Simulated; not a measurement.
# NiI2: the effect of functional

The system is NiI2.

```
I Ni
1.0
     1.94600    1.12352    6.54467
    -1.94600    1.12352    6.54467
     0.00000   -2.24705    6.54467
I Ni
2 1
Direct
  0.75000 0.75000 0.75000
  0.25000 0.25000 0.25000
  0.00000 0.00000 0.00000
```

Alike in all runs:

| Property | Result |
| --- | --- |
| Program | unnamed code |
| Task | band structure |
| Potentials or basis | all-electron LAPW, scalar-relativistic |
| Basis error allowed | 0.002 eV/atom |
| k mesh | 8 × 8 × 8 |
| Occupations | fermi-dirac, width 0.05 eV |
| Spin | collinear spin, ferromagnetic start |
| Starting moments | [0.0, 0.0, 1.0] μB |

```tsv
functional	cutoff	pressure (GPa)	moment (μB)	largest force (eV/Å)
PBEsol	224 eV (chosen from the basis error)	?	?	?
LDA	224 eV (chosen from the basis error)	-5.6	1.75	1.18
r2SCAN	223 eV (chosen from the basis error)	0.2	2.00	0.76
```

Q: What does the run with functional PBEsol give?

A: Pressure -3.4 GPa; moment 1.92 μB; largest force 1.02 eV/Å.

Caveats: forces of over 1 eV/Å show positions far from the minimum, so gaps and moduli don't describe the material at rest (some runs).

Wall-clock times with 3 atoms in the input: LDA band structure, 56 s; PBEsol band structure, 59 s; r2SCAN band structure, 76 s. They ran on 4 threads of Intel Xeon at 2.5 GHz (Skylake/Cascade Lake). Each time covers all that its run computed. The hosts were shared with other jobs. The program was a development build.
